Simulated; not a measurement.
A plane-wave DFT run (scalar-relativistic PAW potentials unless the input names others): input and command.

```yaml
crystal:
  lattice:
    - [3.9659316128, 0.0, 0.0]
    - [0.0, 3.9659316128, 0.0]
    - [0.0, 0.0, 3.9659316128]
  atoms:
    - { symbol: Pb, position: [0.0, 0.0, 0.0] }
    - { symbol: Se, position: [0.5, 0.5, 0.5] }
basis:
  ecutwfc: 420
kpoints:
  mp_grid: { grid: [12, 12, 12] }
hamiltonian:
  xc: pbesol
scf:
  occupations: { method: gaussian, width: 0.1 }
  max_iter: 5
output:
  forces: true
  eigenvalues: true
  stress: true
```

```bash
dft run input.yaml --threads 1 --pin off --max-ram 1331MiB --backend cpu --events-out ev --progress --plain --runs-dir out
```

Abridged log:
```
Pseudopotentials: kind: paw
Pseudopotential: Pb, paw, valence charge 14, recommended cutoff 420 eV (normal)
Pseudopotential: Se, paw, valence charge 16, recommended cutoff 420 eV (normal)
Functional definition: PBEsol
Crystal: 2 atoms, lattice volume = 62.379 Å³
Basis set: ecut = 420 eV, 1213 PW (Γ), exchange–correlation on 54×54×54 points (8 copies of the dense FFT grid, shifted against one another)
Bands: 19, of which v1, the nominal top of the filled ones, is band 15 counted from 1 (14 counted from 0)
Symmetry: 48 space group operations
Space group: Pm-3m (ITA 221), of the structure as read, at distance tolerance 4.0e-5 Å
k-points: 84 of 1728
Initial density: superposition of atomic densities (neutral atoms: chi_scale 0, normalization atom), corrected by the library's trained network
Initial wavefunctions: pseudopotential atomic-orbital guess
Functional: x = pbesol(κ = 0.804, μ = 0.12345679), c = pbesol(β = 0.046)
SCF iter   1: F=—  HF=-17179.493099 eV  |F-HF|=—  |Δ(HF+E_count)|=         —  Δρ=2.26e-3  dr2=5.67e-3  ethr=1.77e-3  ⟨swp⟩=6.2  Hψ=7538  notcnv=0
SCF iter   2: F=—  HF=-17179.490891 eV  |F-HF|=—  |Δ(HF+E_count)|=   2.21e-3  Δρ=1.20e-3  dr2=1.22e-3  ethr=1.89e-5  ⟨swp⟩=2.6  Hψ=3536  notcnv=0
SCF iter   3: F=—  HF=-17179.490662 eV  |F-HF|=—  |Δ(HF+E_count)|=   2.29e-4  Δρ=3.82e-4  dr2=1.24e-4  ethr=4.07e-6  ⟨swp⟩=3.2  Hψ=9088  notcnv=0
SCF iter   4: F=—  HF=-17179.490663 eV  |F-HF|=—  |Δ(HF+E_count)|=   8.95e-7  Δρ=1.70e-4  dr2=1.26e-5  ethr=4.13e-7  ⟨swp⟩=2.1  Hψ=8123  notcnv=0
SCF iter   5: F=—  HF=-17179.490684 eV  |F-HF|=—  |Δ(HF+E_count)|=   2.13e-5  Δρ=2.91e-5  dr2=6.22e-7  ethr=4.18e-8  ⟨swp⟩=1.1  Hψ=3968  notcnv=0
```

Task: Find the fault.

Result: The fault is too few SCF iterations (scf.max_iter: not typed → 5, the first being the value of the sound run). Setting it back cures it. The log, from which this was withheld above, says: «Error: did not converge after 5 iterations: dr2 = 6.22e-7 (threshold 1.00e-7), under the density mixer `msr1`, which `scf.mixing.algorithm: auto` chose by the deck's other keys (type `scf.mixing.algorithm: msr1` to keep it); raise `scf.max_iter`, which need not help a stalled SCF, or adjust the mixing (`scf.mixing`) or, under a smearing, its width (`scf.occupations.width` …» The run stopped without converging. A reference run from the same start on usual settings converged with pressure -7.42 GPa, largest force 0.000 eV/Å, no gap on the mesh.

Of two timed runs behind this (inputs of 2 atoms; 1 unconverged or failed), the shorter lasted 15 s of wall time and the longer 16 s, on one thread (processor not recorded). The program was a development build.
